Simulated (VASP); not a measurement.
Runs of VASP 6.6.1 on ScGa3. The structure is cubic, space group Pm-3m (No. 221). Conventional cell: a = 4.095 Å, b = 4.095 Å, c = 4.095 Å, α = 90.00°, β = 90.00°, γ = 90.00°. Ga (site symmetry 4/mmm) is surrounded by 8 Ga at 2.90 Å and 4 Sc at 2.90 Å. Sc (site symmetry m-3m) is surrounded by 12 Ga at 2.90 Å. 

| task | level | potentials or basis | cell | cutoff (eV) | smearing | gap on the mesh (eV) | pressure (GPa) | relaxed volume (Å³/atom) |
| --- | --- | --- | --- | --- | --- | --- | --- | --- |
| relaxation of cell and atoms | AM05 | VASP PAW PBE potentials, release 64 (Ga_d, Sc_sv) | relaxed | 600 | fermi-dirac 0.05 eV | none | 0.0 | 16.49 |
| single point | PBE | VASP PAW PBE potentials, release 64 (Ga_d, Sc_sv) | as given | 520 | gaussian 0.027 eV | none | (b) | - |
| relaxation of cell and atoms | PBE | VASP PAW PBE potentials, release 64 (Ga_h, Sc_sv) | relaxed | 980 | fermi-dirac 0.05 eV | none | 0.0 | 17.54 |
| relaxation of cell and atoms | PBE | VASP PAW PBE potentials, release 54 (Ga, Sc_sv) | relaxed | 580 | fermi-dirac 0.05 eV | none | 0.0 | 17.55 |
| band structure | PBE | VASP PAW PBE potentials, release 64 (Ga_h, Sc_sv) | as given | 900 | fermi-dirac 0.05 eV | - | 1.5 | - |
| band structure | PBE | VASP PAW PBE potentials, release 54 (Ga, Sc_sv) | as given | 500 | fermi-dirac 0.05 eV | - | 1.5 | - |
| relaxation of cell and atoms | PBE | VASP PAW PBE potentials, release 54 (Ga_d, Sc_sv) | relaxed | 600 | fermi-dirac 0.05 eV | none | 0.0 | 17.59 |
| single point | PBE | VASP PAW PBE potentials, release 64 (Ga_d, Sc_sv) | as given | 520 | gaussian 0.011 eV | none | 1.3 | - |
| band structure | PBE | VASP PAW PBE potentials, release 54 (Ga_d, Sc_sv) | as given | 520 | fermi-dirac 0.05 eV | - | (a) | - |
| relaxation of cell and atoms | PW91 | VASP PAW PBE potentials, release 64 (Ga_d, Sc_sv) | relaxed | 600 | fermi-dirac 0.05 eV | none | 0.0 | 17.57 |

Alike in all rows: no spin polarisation; k mesh 7 × 7 × 7.

**Question.** Estimate the missing entries.

**Answer.** (a) 1.6; (b) 1.4.

Caveats: the PAW data sets were made with another functional, which shifts forces and pressure a little (some runs).

A k mesh can miss the band edges, and the runs leave out spin-orbit coupling on Ga.

A gap of «none» marks a metal or a gap under the smearing width.

The runs don't all hold the same shells in valence.

Wall times with 4 atoms in the input: PBE single point (2 runs), 23 to 58 s each; PBE band structure (3 runs), 27 s to 2.5 min each; PBE cell relaxation (3 runs), 25 s to 2 min each; PW91 cell relaxation, 95 s; AM05 cell relaxation, 3.1 min. They ran on one MPI rank of AMD EPYC 9R45 (Zen 5) or Intel Xeon Platinum 8259CL (Skylake/Cascade Lake). Launch command: `mpirun -np 1 vasp_std > vasp.out`. Each time covers all that its run computed. The hosts were shared, so the times are rough.
